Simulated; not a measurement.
# Sc: single points about a listed cell, part 2 of 2

A set of self-consistent runs on Sc under further strains and shifts, swapped elements, distortions that keep the symmetry, to map its energy surface near the listed cell.

DFT PBE, scalar-relativistic, plane waves, PAW.

### Step 7. A change within the space group

What differs from the listed cell: strain xx, yy, zz, yz, xz, xy = +1.9, +1.9, +1.9, +0.0, +0.0, +0.0 %.

input.yaml

```yaml
crystal:
  lattice:
    - [0.0, 2.3127313, 2.3127313]
    - [2.3127313, 0.0, 2.3127313]
    - [2.3127313, 2.3127313, 0.0]
  atoms:
    - { symbol: Sc, position: [0.0, 0.0, 0.0] }
basis:
  ecutwfc: 420
kpoints:
  mp_grid: { grid: [16, 16, 16] }
hamiltonian:
  xc: pbe
scf:
  occupations: { method: gaussian, width: 0.1 }
output:
  forces: true
  stress: true
  eigenvalues: true
```

Started as:

```bash
$ dft run input.yaml --threads 1 --pin off --max-ram 1331MiB --backend cpu --events-out ev --progress --plain --runs-dir out
```

Output:

```text
Warning: RAYON_NUM_THREADS=1 ignored (pool sized by the plan → 1); use --threads N
Engine: dft, x86_64-unknown-linux-gnu
Pseudopotentials: kind: paw
Pseudopotential: Sc, paw, valence charge 11, recommended cutoff 420 eV (normal), Sc.paw
Functional definition: PBE
  parameter kappa = 0.804
  parameter beta = 0.06672455060314922
  exchange = pbe_x(kappa = kappa, mu = beta*pi^2/3)
  correlation = pbe_c(beta = beta)
Crystal: 1 atoms, lattice volume = 24.740 Å³
Basis set: ecut = 420 eV, 531 PW (Γ), exchange–correlation on 48×48×48 points (8 copies of the dense FFT grid, shifted against one another)
Bands: 10, of which v1, the nominal top of the filled ones, is band 6 counted from 1 (5 counted from 0)
Symmetry: 48 space group operations
Space group: Fm-3m (ITA 225), of the structure as read, at distance tolerance 2.9e-5 Å
k-points: 145 of 4096
Non-local potential: Sc, projectors of the file, l = 0: 3, l = 1: 2, l = 2: 3, l = 3: 1
PAW form: soft (Blöchl's): semilocal exchange-correlation on the pseudo side does not see the compensation charge
PAW one-centre angular grid: Sc, 590 points (default); XC on 64 Gauss nodes
Initial density: superposition of atomic densities (neutral atoms: chi_scale 0, normalization atom), corrected by the library's trained network
Initial wavefunctions: pseudopotential atomic-orbital guess
Functional: x = pbe(κ = 0.804, μ = 0.2195149727645171), c = pbe(β = 0.06672455060314922)
SCF iter   1: F=—  HF=-2135.765760 eV  |F-HF|=—  |Δ(HF+E_count)|=         —  Δρ=6.88e-4  dr2=3.17e-5  ethr=1.77e-3  ⟨swp⟩=4.1  Hψ=7376  notcnv=0
preconditioner: auto → none  [metal: Δε(μ)=0.009 eV  Ē_g=3.857 eV  σ=0.100 eV  W_gap=0.05  n_scr=8 (ndim 8)  ℏωp=12.9 eV  f_vac=0.000  D(μ)=2.06/eV (n_scr^D=26)  sad-step TF]
SCF iter   2: F=—  HF=-2135.765473 eV  |F-HF|=—  |Δ(HF+E_count)|=   2.87e-4  Δρ=4.04e-4  dr2=9.18e-6  ethr=2.88e-7  ⟨swp⟩=2.0  Hψ=3235  notcnv=0
SCF iter   3: F=—  HF=-2135.765496 eV  |F-HF|=—  |Δ(HF+E_count)|=   2.30e-5  Δρ=1.74e-4  dr2=8.54e-6  ethr=8.34e-8  ⟨swp⟩=2.0  Hψ=2096  notcnv=0
SCF iter   4: F=—  HF=-2135.765493 eV  |F-HF|=—  |Δ(HF+E_count)|=   2.21e-6  Δρ=4.90e-5  dr2=6.77e-7  ethr=7.76e-8  ⟨swp⟩=2.2  Hψ=1973  notcnv=0
iter 5 did not close the SCF: its close was put off for the readings that it lacked (scf_convergence_deferred on its scf_iter line)
SCF iter   5: F=-2135.765493 eV  HF=-2135.765493 eV  |F-HF|=2.40e-8  |Δ(HF+E_count)|=   9.31e-8  Δρ=1.86e-5  dr2=8.29e-8  ethr=6.16e-9  ⟨swp⟩=1.7  Hψ=1634  notcnv=0
SCF iter   6: F=-2135.765493 eV  HF=-2135.765493 eV  |F-HF|=7.28e-12  |Δ(HF+E_count)|=   4.16e-9  Δρ=2.63e-7  dr2=1.24e-11  ethr=7.53e-10  ⟨swp⟩=2.4  Hψ=4833  notcnv=0
SCF 1 converged in 6 iterations: F = -2135.765493 eV  dr2 = 1.24e-11
SCF converged after 6 iterations
Free energy (F): -2135.765493 eV
Harris-Foulkes:  -2135.765493 eV  (|F-HF|=7.28e-12)
Internal energy: -2135.755181 eV  (E = F + TS)
E sigma→0 (E₀):  -2135.760337 eV
Entropy (-TS):   -0.010313 eV (-10.313 meV/atom)
Fermi energy:    9.273277 eV
--- Per-component energies (eV) ---
  E_band       = -168.918128
  E_kinetic    = 260.313816
  E_local      = -844.985618  (includes V_loc(G=0)·N_el)
  E_nonlocal   = 83.368551
  E_hartree    = 288.595352
  E_xc         = -103.994875
  E_vxc        = -128.699046  (∫ρ·V_xc dr)
  E_paw        = -955.520735  (= ΣΔE_a)
  E_vpaw       = -116.106648  (= ΣTr[D̂ρ^β])
  E_aug_tail   = 0.000011  (compensation charges beyond the density's cutoff)
  E_ewald      = -863.531682
  E_smearing   = -0.010313  (= −TS)
  E_closure    = -0.000000  (closes the sum)
  Σ components = -2135.765493   (vs F -2135.765493, Δ=0.00e0)
--- Forces (eV/Å), atoms counted from 1 ---
  atom   1  Sc    -0.00000000    -0.00000000     0.00000000
  max |Σ_I F_I| component: 6.57e-32 eV/Å
--- Stress (GPa, compression-positive) ---
       -0.186859       0.000000      -0.000000
        0.000000      -0.186859       0.000000
       -0.000000       0.000000      -0.186859
  P = ⅓ Tr σ = -0.1869 GPa (-1.869 kbar)
--- Band table (eV; the first three rows and the last of 145) ---
  k-point 0: bands = ["-40.1719", "-18.5869", "-18.5869", "-18.5869", "4.0968", "10.8505", "10.8505", "10.8505", "12.2196", "12.2196"]
  k-point 1: bands = ["-40.1697", "-18.6021", "-18.5889", "-18.5889", "4.1952", "10.7764", "10.8873", "10.8873", "12.1934", "12.1934"]
  k-point 2: bands = ["-40.1634", "-18.6454", "-18.5944", "-18.5944", "4.4844", "10.5757", "10.9786", "10.9786", "12.1396", "12.1396"]
  k-point 144: bands = ["-40.0946", "-18.8393", "-18.8393", "-18.7303", "8.6207", "9.4792", "9.4792", "11.7470", "13.3367", "16.0624"]
```

Run time: 4.9 s. Hardware: 1 thread of an x86-64 CPU, shared host; peak memory 0.34 GiB.

### Step 8. A distortion of lower symmetry

What differs from the listed cell: strain xx, yy, zz, yz, xz, xy = -2.5, -2.5, -2.5, -6.0, +6.0, -6.0 %.

input.yaml

```yaml
crystal:
  lattice:
    - [0.0, 2.0784157, 2.0784157]
    - [2.3508757, -0.27246, 2.3508757]
    - [2.0784157, 2.0784157, 0.0]
  atoms:
    - { symbol: Sc, position: [0.0, 0.0, 0.0] }
basis:
  ecutwfc: 420
kpoints:
  mp_grid: { grid: [15, 14, 15] }
hamiltonian:
  xc: pbe
scf:
  occupations: { method: gaussian, width: 0.1 }
output:
  forces: true
  stress: true
  eigenvalues: true
```

Started as:

```bash
$ dft run input.yaml --threads 1 --pin off --max-ram 1331MiB --backend cpu --events-out ev --progress --plain --runs-dir out
```

Output:

```text
Warning: crystal.symmetry: narrowed to the stabiliser of the k-point mesh — unitary ops 12 → 4; excluded 8 operations that carry a point of the 15×14×15 mesh (shift [0, 0, 0]) off the mesh (the run samples exactly the mesh kpoints.mp_grid names, as under crystal.symmetry.detect: false, and its converged state has the mesh's symmetry, not the crystal's; ε∞, the Born charges and the force constants of a linear response (`dielectric:` by the response, `phonons.method: dfpt`) are averaged over those of the crystal's operations that the state keeps within a tolerance, where `mesh_tensors`, `unaveraged_element` or `gamma_mean_max_change_ev_ang2` stands beside them; a row that `dielectric.field_direction` solves alone is averaged likewise, with nothing beside; a Γ-centred mesh of equal divisions is mapped onto itself by every operation and keeps the whole group, as does a half-shifted one under kpoints.further_shifts: images)
Warning: RAYON_NUM_THREADS=1 ignored (pool sized by the plan → 1); use --threads N
[... 8 set-up lines as earlier in the session ...]
Crystal: 1 atoms, lattice volume = 21.488 Å³
Basis set: ecut = 420 eV, 411 PW (Γ), exchange–correlation on 40×48×40 points (8 copies of the dense FFT grid, shifted against one another)
Bands: 10, of which v1, the nominal top of the filled ones, is band 6 counted from 1 (5 counted from 0)
Symmetry: 4 space group operations
k-points: 848 of 3150
[... 6 set-up lines as earlier in the session ...]
SCF iter   1: F=—  HF=-2135.539446 eV  |F-HF|=—  |Δ(HF+E_count)|=         —  Δρ=2.51e-3  dr2=1.13e-3  ethr=1.77e-3  ⟨swp⟩=4.1  Hψ=44381  notcnv=0
preconditioner: auto → none  [metal: Δε(μ)=0.004 eV  Ē_g=4.354 eV  σ=0.100 eV  W_gap=0.02  n_scr=2 (ndim 8)  ℏωp=13.9 eV  f_vac=0.000  D(μ)=1.53/eV (n_scr^D=14)  sad-step TF]
SCF iter   2: F=—  HF=-2135.539189 eV  |F-HF|=—  |Δ(HF+E_count)|=   2.57e-4  Δρ=1.54e-3  dr2=4.88e-4  ethr=1.03e-5  ⟨swp⟩=1.0  Hψ=15264  notcnv=0
SCF iter   3: F=—  HF=-2135.539194 eV  |F-HF|=—  |Δ(HF+E_count)|=   5.45e-6  Δρ=1.49e-4  dr2=3.86e-6  ethr=4.43e-6  ⟨swp⟩=2.0  Hψ=9891  notcnv=0
SCF iter   4: F=—  HF=-2135.539196 eV  |F-HF|=—  |Δ(HF+E_count)|=   1.77e-6  Δρ=6.87e-5  dr2=7.01e-7  ethr=3.51e-8  ⟨swp⟩=2.0  Hψ=12115  notcnv=0
iter 5 did not close the SCF: its close was put off for the readings that it lacked (scf_convergence_deferred on its scf_iter line)
SCF iter   5: F=-2135.539196 eV  HF=-2135.539196 eV  |F-HF|=2.72e-8  |Δ(HF+E_count)|=   2.17e-7  Δρ=2.14e-5  dr2=8.17e-8  ethr=6.37e-9  ⟨swp⟩=2.0  Hψ=12991  notcnv=0
SCF iter   6: F=-2135.539196 eV  HF=-2135.539196 eV  |F-HF|=8.73e-11  |Δ(HF+E_count)|=   1.48e-9  Δρ=3.83e-6  dr2=1.79e-9  ethr=7.43e-10  ⟨swp⟩=2.4  Hψ=29884  notcnv=0
SCF 1 converged in 6 iterations: F = -2135.539196 eV  dr2 = 1.79e-9
SCF converged after 6 iterations
Free energy (F): -2135.539196 eV
Harris-Foulkes:  -2135.539196 eV  (|F-HF|=8.73e-11)
Internal energy: -2135.531515 eV  (E = F + TS)
E sigma→0 (E₀):  -2135.535355 eV
Entropy (-TS):   -0.007680 eV (-7.680 meV/atom)
Fermi energy:    10.936494 eV
--- Per-component energies (eV) ---
  E_band       = -147.612410
  E_kinetic    = 263.305169
  E_local      = -796.102271  (includes V_loc(G=0)·N_el)
  E_nonlocal   = 84.694286
  E_hartree    = 273.785452
  E_xc         = -104.944216
  E_vxc        = -130.003180  (∫ρ·V_xc dr)
  E_paw        = -956.154155  (= ΣΔE_a)
  E_vpaw       = -117.076215  (= ΣTr[D̂ρ^β])
  E_aug_tail   = 0.000011  (compensation charges beyond the density's cutoff)
  E_ewald      = -900.115792
  E_smearing   = -0.007680  (= −TS)
  E_closure    = 0.000000  (closes the sum)
  Σ components = -2135.539196   (vs F -2135.539196, Δ=0.00e0)
--- Forces (eV/Å), atoms counted from 1 ---
  atom   1  Sc     0.00000000     0.00000000    -0.00000000
  max |Σ_I F_I| component: 2.47e-32 eV/Å
--- Stress (GPa, compression-positive) ---
        9.488520       6.700995      -6.685223
        6.700995       9.476661       6.700995
       -6.685223       6.700995       9.488520
  P = ⅓ Tr σ = 9.4846 GPa (94.846 kbar)
--- Band table (eV; the first three rows and the last of 848) ---
  k-point 0: bands = ["-38.1439", "-16.5438", "-16.3536", "-16.3528", "5.6093", "11.5999", "13.0086", "13.0087", "14.6855", "14.6860"]
  k-point 1: bands = ["-38.1373", "-16.5440", "-16.3911", "-16.3608", "5.7500", "11.6688", "12.8881", "13.1049", "14.5664", "14.6324"]
  k-point 2: bands = ["-38.1184", "-16.5485", "-16.4938", "-16.3816", "6.1576", "11.8518", "12.5722", "13.3787", "14.2839", "14.4929"]
  k-point 847: bands = ["-37.9741", "-17.1505", "-16.6547", "-16.5701", "9.2275", "10.0689", "13.4057", "15.1423", "15.8456", "16.0335"]
```

It took 24 s on 1 thread of an x86-64 CPU, shared host; peak memory 0.49 GiB.

### Step 9. Changed: symmetry.detect false

Edit input.yaml of step 8 so:

```diff
@@ -7,2 +7,3 @@
     - { symbol: Sc, position: [0.0, 0.0, 0.0] }
+  symmetry: { detect: false }
 basis:
@@ -17,3 +18,3 @@
   forces: true
+  eigenvalues: true
   stress: true
-  eigenvalues: true
```

Started as:

```bash
$ dft run input.yaml --threads 1 --pin off --max-ram 1331MiB --backend cpu --events-out ev --progress --plain --runs-dir out
```

Output:

```text
Warning: RAYON_NUM_THREADS=1 ignored (pool sized by the plan → 1); use --threads N
[... 8 set-up lines as earlier in the session ...]
Crystal: 1 atoms, lattice volume = 21.488 Å³
Basis set: ecut = 420 eV, 411 PW (Γ), exchange–correlation on 40×48×40 points (8 copies of the dense FFT grid, shifted against one another)
Bands: 10, of which v1, the nominal top of the filled ones, is band 6 counted from 1 (5 counted from 0)
Symmetry: 1 space group operations
k-points: 1576 of 3150 (time reversal used)
[... 6 set-up lines as earlier in the session ...]
SCF iter   1: F=—  HF=-2135.539444 eV  |F-HF|=—  |Δ(HF+E_count)|=         —  Δρ=2.51e-3  dr2=1.13e-3  ethr=1.77e-3  ⟨swp⟩=4.1  Hψ=82529  notcnv=0
preconditioner: auto → none  [metal: Δε(μ)=0.004 eV  Ē_g=4.354 eV  σ=0.100 eV  W_gap=0.02  n_scr=2 (ndim 8)  ℏωp=13.9 eV  f_vac=0.000  D(μ)=1.53/eV (n_scr^D=14)  sad-step TF]
SCF iter   2: F=—  HF=-2135.539189 eV  |F-HF|=—  |Δ(HF+E_count)|=   2.55e-4  Δρ=1.54e-3  dr2=4.88e-4  ethr=1.03e-5  ⟨swp⟩=1.0  Hψ=28368  notcnv=0
SCF iter   3: F=—  HF=-2135.539194 eV  |F-HF|=—  |Δ(HF+E_count)|=   5.42e-6  Δρ=1.47e-4  dr2=3.68e-6  ethr=4.44e-6  ⟨swp⟩=2.0  Hψ=18318  notcnv=0
SCF iter   4: F=—  HF=-2135.539196 eV  |F-HF|=—  |Δ(HF+E_count)|=   1.58e-6  Δρ=6.66e-5  dr2=6.50e-7  ethr=3.35e-8  ⟨swp⟩=2.0  Hψ=22502  notcnv=0
iter 5 did not close the SCF: its close was put off for the readings that it lacked (scf_convergence_deferred on its scf_iter line)
SCF iter   5: F=-2135.539196 eV  HF=-2135.539196 eV  |F-HF|=2.92e-8  |Δ(HF+E_count)|=   1.93e-7  Δρ=2.11e-5  dr2=8.10e-8  ethr=5.91e-9  ⟨swp⟩=2.0  Hψ=24178  notcnv=0
SCF iter   6: F=-2135.539196 eV  HF=-2135.539196 eV  |F-HF|=9.46e-11  |Δ(HF+E_count)|=   3.00e-9  Δρ=4.00e-6  dr2=2.09e-9  ethr=7.37e-10  ⟨swp⟩=2.3  Hψ=56363  notcnv=0
SCF 1 converged in 6 iterations: F = -2135.539196 eV  dr2 = 2.09e-9
SCF converged after 6 iterations
Free energy (F): -2135.539196 eV
Harris-Foulkes:  -2135.539196 eV  (|F-HF|=9.46e-11)
Internal energy: -2135.531515 eV  (E = F + TS)
E sigma→0 (E₀):  -2135.535355 eV
Entropy (-TS):   -0.007680 eV (-7.680 meV/atom)
Fermi energy:    10.936492 eV
--- Per-component energies (eV) ---
  E_band       = -147.612465
  E_kinetic    = 263.305188
  E_local      = -796.102366  (includes V_loc(G=0)·N_el)
  E_nonlocal   = 84.694313
  E_hartree    = 273.785513
  E_xc         = -104.944215
  E_vxc        = -130.003179  (∫ρ·V_xc dr)
  E_paw        = -956.154169  (= ΣΔE_a)
  E_vpaw       = -117.076224  (= ΣTr[D̂ρ^β])
  E_aug_tail   = 0.000011  (compensation charges beyond the density's cutoff)
  E_ewald      = -900.115792
  E_smearing   = -0.007680  (= −TS)
  E_closure    = 0.000000  (closes the sum)
  Σ components = -2135.539196   (vs F -2135.539196, Δ=0.00e0)
--- Forces (eV/Å), atoms counted from 1 ---
  atom   1  Sc     0.00000001    -0.00000000     0.00000001
  max |Σ_I F_I| component: 1.24e-8 eV/Å
--- Stress (GPa, compression-positive) ---
        9.488517       6.700989      -6.685217
        6.700990       9.476657       6.700990
       -6.685217       6.700990       9.488516
  P = ⅓ Tr σ = 9.4846 GPa (94.846 kbar)
--- Band table (eV; the first three rows and the last of 1576) ---
  k-point 0: bands = ["-38.1439", "-16.5438", "-16.3536", "-16.3528", "5.6093", "11.5999", "13.0086", "13.0087", "14.6855", "14.6860"]
  k-point 1: bands = ["-38.1373", "-16.5440", "-16.3911", "-16.3608", "5.7500", "11.6688", "12.8881", "13.1048", "14.5664", "14.6324"]
  k-point 2: bands = ["-38.1184", "-16.5485", "-16.4938", "-16.3816", "6.1576", "11.8517", "12.5722", "13.3787", "14.2839", "14.4929"]
  k-point 1575: bands = ["-37.9859", "-17.1902", "-16.5470", "-16.5366", "9.2691", "11.6087", "11.9959", "13.3350", "14.8278", "16.1459"]
```

Wall time 56 s (1 thread of an x86-64 CPU, shared host); peak memory 0.77 GiB.

| run | ending | energy change | pressure (GPa) | gap (eV) | force (eV/Å) | cycles | time |
| --- | --- | --- | --- | --- | --- | --- | --- |
| step 8 | converged | 0 | 9.5 | 0.00 | 0.00 | 6 | 24 s |
| variant | converged | 0.0 meV/atom | 9.5 | 0.00 | 0.00 | 6 | 56 s |

Energy and cycle count are those of the reference, so the change (use of symmetry) left the result and the number of cycles as they were. Cost: 56 s against 24 s.

### Step 10. A change within the space group

The change: strain xx, yy, zz, yz, xz, xy = +1.1, +1.1, +1.1, +0.0, +0.0, +0.0 %.

input.yaml

```yaml
crystal:
  lattice:
    - [0.0, 2.295134925, 2.295134925]
    - [2.295134925, 0.0, 2.295134925]
    - [2.295134925, 2.295134925, 0.0]
  atoms:
    - { symbol: Sc, position: [0.0, 0.0, 0.0] }
basis:
  ecutwfc: 420
kpoints:
  mp_grid: { grid: [16, 16, 16] }
hamiltonian:
  xc: pbe
scf:
  occupations: { method: gaussian, width: 0.1 }
output:
  forces: true
  stress: true
  eigenvalues: true
```

Started as:

```bash
$ dft run input.yaml --threads 1 --pin off --max-ram 1331MiB --backend cpu --events-out ev --progress --plain --runs-dir out
```

Output:

```text
Warning: RAYON_NUM_THREADS=1 ignored (pool sized by the plan → 1); use --threads N
[... 8 set-up lines as earlier in the session ...]
Crystal: 1 atoms, lattice volume = 24.180 Å³
Basis set: ecut = 420 eV, 459 PW (Γ), exchange–correlation on 48×48×48 points (8 copies of the dense FFT grid, shifted against one another)
Bands: 10, of which v1, the nominal top of the filled ones, is band 6 counted from 1 (5 counted from 0)
[... 2 set-up lines as earlier in the session ...]
k-points: 145 of 4096
[... 6 set-up lines as earlier in the session ...]
SCF iter   1: F=—  HF=-2135.764347 eV  |F-HF|=—  |Δ(HF+E_count)|=         —  Δρ=7.06e-4  dr2=4.04e-5  ethr=1.77e-3  ⟨swp⟩=4.2  Hψ=7393  notcnv=0
preconditioner: auto → none  [metal: Δε(μ)=0.021 eV  Ē_g=3.935 eV  σ=0.100 eV  W_gap=0.12  n_scr=8 (ndim 8)  ℏωp=13.1 eV  f_vac=0.000  D(μ)=1.99/eV (n_scr^D=14)  sad-step TF]
SCF iter   2: F=—  HF=-2135.764059 eV  |F-HF|=—  |Δ(HF+E_count)|=   2.88e-4  Δρ=4.05e-4  dr2=9.41e-6  ethr=3.67e-7  ⟨swp⟩=2.0  Hψ=3228  notcnv=0
SCF iter   3: F=—  HF=-2135.764082 eV  |F-HF|=—  |Δ(HF+E_count)|=   2.33e-5  Δρ=1.61e-4  dr2=7.07e-6  ethr=8.55e-8  ⟨swp⟩=2.0  Hψ=2078  notcnv=0
SCF iter   4: F=—  HF=-2135.764081 eV  |F-HF|=—  |Δ(HF+E_count)|=   1.47e-6  Δρ=4.85e-5  dr2=6.56e-7  ethr=6.43e-8  ⟨swp⟩=2.1  Hψ=1906  notcnv=0
iter 5 did not close the SCF: its close was put off for the readings that it lacked (scf_convergence_deferred on its scf_iter line)
SCF iter   5: F=-2135.764080 eV  HF=-2135.764080 eV  |F-HF|=1.33e-8  |Δ(HF+E_count)|=   8.34e-8  Δρ=1.60e-5  dr2=5.64e-8  ethr=5.96e-9  ⟨swp⟩=2.1  Hψ=1848  notcnv=0
SCF iter   6: F=-2135.764080 eV  HF=-2135.764080 eV  |F-HF|=1.96e-11  |Δ(HF+E_count)|=  5.97e-10  Δρ=4.67e-7  dr2=4.69e-11  ethr=5.12e-10  ⟨swp⟩=2.4  Hψ=4793  notcnv=0
SCF 1 converged in 6 iterations: F = -2135.764080 eV  dr2 = 4.69e-11
SCF converged after 6 iterations
Free energy (F): -2135.764080 eV
Harris-Foulkes:  -2135.764080 eV  (|F-HF|=1.96e-11)
Internal energy: -2135.754152 eV  (E = F + TS)
E sigma→0 (E₀):  -2135.759116 eV
Entropy (-TS):   -0.009929 eV (-9.929 meV/atom)
Fermi energy:    9.539278 eV
--- Per-component energies (eV) ---
  E_band       = -165.528451
  E_kinetic    = 260.724529
  E_local      = -835.547578  (includes V_loc(G=0)·N_el)
  E_nonlocal   = 83.497990
  E_hartree    = 285.449893
  E_xc         = -104.139278
  E_vxc        = -128.896171  (∫ρ·V_xc dr)
  E_paw        = -955.587498  (= ΣΔE_a)
  E_vpaw       = -116.206832  (= ΣTr[D̂ρ^β])
  E_aug_tail   = 0.000010  (compensation charges beyond the density's cutoff)
  E_ewald      = -870.152220
  E_smearing   = -0.009929  (= −TS)
  E_closure    = -0.000000  (closes the sum)
  Σ components = -2135.764080   (vs F -2135.764080, Δ=0.00e0)
--- Forces (eV/Å), atoms counted from 1 ---
  atom   1  Sc    -0.00000000    -0.00000000     0.00000000
  max |Σ_I F_I| component: 2.67e-32 eV/Å
--- Stress (GPa, compression-positive) ---
        1.012958      -0.000000       0.000000
       -0.000000       1.012958      -0.000000
       -0.000000       0.000000       1.012958
  P = ⅓ Tr σ = 1.0130 GPa (10.130 kbar)
--- Band table (eV; the first three rows and the last of 145) ---
  k-point 0: bands = ["-39.8441", "-18.2463", "-18.2463", "-18.2463", "4.3179", "11.1480", "11.1480", "11.1480", "12.5604", "12.5604"]
  k-point 1: bands = ["-39.8417", "-18.2629", "-18.2485", "-18.2485", "4.4185", "11.0715", "11.1858", "11.1858", "12.5330", "12.5330"]
  k-point 2: bands = ["-39.8348", "-18.3098", "-18.2545", "-18.2545", "4.7135", "10.8645", "11.2799", "11.2799", "12.4768", "12.4768"]
  k-point 144: bands = ["-39.7588", "-18.5192", "-18.5192", "-18.4012", "8.8577", "9.7525", "9.7525", "12.0733", "13.7143", "16.5005"]
```

It took 4.3 s on 1 thread of an x86-64 CPU, shared host; peak memory 0.33 GiB.

### Step 11. All points side by side

What follows sums up all 2 parts.

| step | case | energy (meV/atom) | pressure (GPa) | largest force (eV/Å) | gap on the mesh (eV) |
| --- | --- | --- | --- | --- | --- |
| 2 | a distortion of lower symmetry | +0.0 | 9.6 | 0.00 | 0.00 |
| 4 | substitution of an element, cell strained: Sc → Tl | n/a | 59.5 | 0.00 | 0.00 |
| 6 | one element swapped, cell strained: Sc → Tl | n/a | 79.2 | 0.00 | 0.00 |
| 7 | a change within the space group | -100.6* | -0.2 | 0.00 | 0.00 |
| 8 | a distortion of lower symmetry | +124.4* | 9.5 | 0.00 | 0.00 |
| 10 | a change within the space group | -99.4* | 1.0 | 0.00 | 0.00 |

Energies are counted from step 2, with the smearing taken to zero; a star marks another k mesh, which can shift energies by itself, so starred rows don't rank against the others. Other atoms or functionals have another zero of energy (n/a). A gap of 0.00 means none on the mesh at this level.

In words: The distorted cells of the listed formula and level show no gap on the mesh. The runs treat Tl without spin-orbit coupling.
